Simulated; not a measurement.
A run of the program is set up as follows.

Contents of input.yaml:

```yaml
crystal:
  lattice:
    - [4.9033745779, 0.0, 0.0]
    - [0.0, 4.9033745779, 0.0]
    - [0.0, 0.0, 4.9033745779]
  atoms:
    - { symbol: Ir, position: [0.0, 0.0, 0.0] }
    - { symbol: Ir, position: [0.0, 0.5, 0.5] }
    - { symbol: Ir, position: [0.5, 0.0, 0.5] }
    - { symbol: Ir, position: [0.5, 0.5, 0.0] }
    - { symbol: O, position: [0.34986536, 0.34986536, 0.34986536] }
    - { symbol: O, position: [0.65013464, 0.84986536, 0.15013464] }
    - { symbol: O, position: [0.15013464, 0.65013464, 0.84986536] }
    - { symbol: O, position: [0.84986536, 0.15013464, 0.65013464] }
    - { symbol: O, position: [0.65013464, 0.65013464, 0.65013464] }
    - { symbol: O, position: [0.34986536, 0.15013464, 0.84986536] }
    - { symbol: O, position: [0.84986536, 0.34986536, 0.15013464] }
    - { symbol: O, position: [0.15013464, 0.84986536, 0.34986536] }
hamiltonian:
  xc: pbe
  pseudopotentials: { kind: paw }
kpoints:
  mp_grid: { grid: [6, 6, 6] }
scf:
  occupations: { method: gaussian, width: 0.012 }
output:
  forces: true
  stress: true
  eigenvalues: true
```

Potentials or basis: built-in PAW.

Launch:

```console
$ dft run input.yaml --threads 4 --pin off --max-ram 11264MiB --backend cpu --events-out ev --progress --plain --runs-dir out
```

Q: Predict the largest force.

A: 0.027 eV/Å.

Q: Predict the band gap on the k mesh.

A: None (metal or under the smearing width).

Q: Estimate the pressure.

A: 2.8 GPa.

Forces on the atoms (eV/Å):
```
Ir   0.000  0.000  0.000
Ir   0.000  0.000  0.000
Ir   0.000  0.000  0.000
Ir   0.000  0.000  0.000
O   -0.016 -0.016 -0.016
O    0.016 -0.016  0.016
O    0.016  0.016 -0.016
O   -0.016  0.016  0.016
O    0.016  0.016  0.016
O   -0.016  0.016 -0.016
O   -0.016 -0.016  0.016
O    0.016 -0.016 -0.016
```

Caveat: the pressure holds a Pulay correction of +0.9 GPa for the finite cutoff. The run has no spin-orbit coupling, so splittings on Ir are missing.

Run time: a run of the PBE single point behind this (12 atoms in its input) needed 3.2 s on 4 threads of Arm Neoverse V1, with a peak memory of 0.55 GiB. The host was shared, and the program was a development build.
